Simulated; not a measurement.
**Na2S with oxygen replacing S: gradients before and after relaxing the atoms**

Start: a supercell of Na2S (antifluorite type, Fm-3m) built from an entry of the Crystallography Open Database (COD), with all atoms left at the host's positions.

```cif
data_Na16S7O
_symmetry_space_group_name_H-M 'Fm-3m'
_symmetry_Int_Tables_number 225
_cell_length_a 13.0940
_cell_length_b 13.0940
_cell_length_c 13.0940
_cell_angle_alpha 90.000
_cell_angle_beta 90.000
_cell_angle_gamma 90.000
loop_
_atom_site_label
_atom_site_type_symbol
_atom_site_symmetry_multiplicity
_atom_site_Wyckoff_symbol
_atom_site_fract_x
_atom_site_fract_y
_atom_site_fract_z
Na1 Na 32 f 0.1250 0.1250 0.1250
Na4 Na 32 f 0.6250 0.3750 0.3750
O O 4 a 0.0000 0.0000 0.0000
S18 S 24 d 0.2500 0.2500 0.0000
S24 S 4 b 0.5000 0.5000 0.5000
```

One atom of each set is listed; the run and its k-mesh use a cell of 24 atoms with edges of 9.26, 9.26, 9.26 Å.

Computed with an electronic-structure code: DFT, PBE, plane waves and PAW, scalar-relativistic, 420 eV cutoff, Γ-centred 3×3×3 k-points, Fermi–Dirac smearing 0.01 eV.

The largest force at the start is 0.46 eV/Å. Relaxing the ions at fixed cell moves them by 0.161 Å at most (atom 12, Na) and 0.095 Å rms.

| site | moved (Å) | first shell before | first shell after | V_zz before (10²¹ V/m²) | η before |
| --- | --- | --- | --- | --- | --- |
| Na1 | 0.161 | 3 S at 2.83 Å; also 1 O at 2.83 Å | 1 O at 2.67 Å, 3 S at 2.89 Å; also 3 Na at 3.09 Å | 0.23 | 0.00 |
| Na4 | 0.032 | 4 S at 2.83 Å | 4 S at 2.82–2.87 Å | <0.005 | – |
| O | 0.000 | 8 Na at 2.83 Å | 8 Na at 2.67 Å | 0.00 | – |
| S18 | 0.000 | 8 Na at 2.83 Å | 8 Na at 2.82–2.89 Å | 0.25 | 0.15 |

Q: How do the gradients change?

A: 

| site | V_zz after | η after | change of V_zz |
| --- | --- | --- | --- |
| Na1 | -0.21 | 0.00 | -0.44 |
| Na4 | 0.054 | 0.00 | +0.05 |
| O | 0.00 | – | 0.00 |
| S18 | 1.97 | 0.21 | +1.72 |

The largest change of V_zz is on S18, from 0.25 to 1.97. On S18 V_xx and V_yy change places (or their axes turn by over 50°), so the two values of η hide a larger change. V_zz changes sign on Na1 (same axis). Other sites without a gradient aren't listed.

The defect repeats with the cell of 24 atoms, so it feels its images: sites between two images don't show the values beside a lone defect, and zeros or small values of η there can come from the images' arrangement.
Before: The neighbours have not yet relaxed around the defect (largest force 0.46 eV/Å), so a real crystal will differ.
After: The relaxation keeps the site symmetry m-3m of the start, so the impurity can't leave its site; a start off the site could end lower.

Of two timed runs behind this (inputs of 24 atoms), the shorter took 25 s of wall time and the longer 59 s, on one thread of Arm Neoverse V2. Launch command: `dft run input.yaml --threads 1 --pin off --max-ram 3072MiB --backend cpu --events-out ev --progress --plain --runs-dir out`. The machines were shared, and the program was a development build.
